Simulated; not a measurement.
SbAs: how the k-point mesh moves the results

These are results of DFT PBE, scalar-relativistic, plane waves, PAW, not measurements.

```xyz
2
Lattice="2.0327 1.1736 3.7166 -2.0327 1.1736 3.7166 0.0000 -2.3472 3.7166" Properties=species:S:1:pos:R:3 pbc="T T T"
Sb    0.0000    0.0000    2.5544
As    0.0000    0.0000    8.5954
```

```json
{
  "plane-wave cutoff": "420 eV",
  "occupation rule": "Gaussian smearing, 0.1 eV",
  "spin treatment": "unpolarised"
}
```

The atoms stay fixed while the k-point mesh is varied. ΔE is the energy extrapolated to zero smearing, less that of the reference run (18×18×18). The cell isn't necessarily relaxed at this level. The meshes are Γ-centred. Spin–orbit coupling is left out. Pressure is positive in compression.

Q: Tried: 3×3×3, 6×6×6, 9×9×9, 12×12×12, 15×15×15, 18×18×18. From which k-point mesh on does the energy per atom stay within 100, 10 and 1 meV of the reference?

A: 3×3×3 for 100 meV, 9×9×9 for 10 meV, 12×12×12 for 1 meV. The reference itself isn't shown to be converged. At 9×9×9, where the energy is within 10 meV, force components already agree to within 0.004 eV/Å, where the largest force is 0.165 eV/Å.

| mesh | ΔE (meV/atom) | P (GPa) | largest change of a force component (eV/Å) | irreducible points |
| --- | --- | --- | --- | --- |
| 3×3×3 | -85.3 | 1.10 | 0.214 | 6 |
| 6×6×6 | -18.8 | 1.00 | 0.054 | 32 |
| 9×9×9 | -4.52 | 1.15 | 0.004 | 85 |
| 12×12×12 | -0.77 | 1.19 | 0.006 | 189 |
| 15×15×15 | -0.02 | 1.19 | 0.006 | 344 |
| 18×18×18 | 0.00 | 1.19 | 0.000 | 580 |

Time and hardware: 6 timed runs behind this (PBE single point; inputs of 2 atoms) took 0.45 to 16 s of wall time each (median 5.9 s), on 2 threads (processor not recorded). The program was a development build.
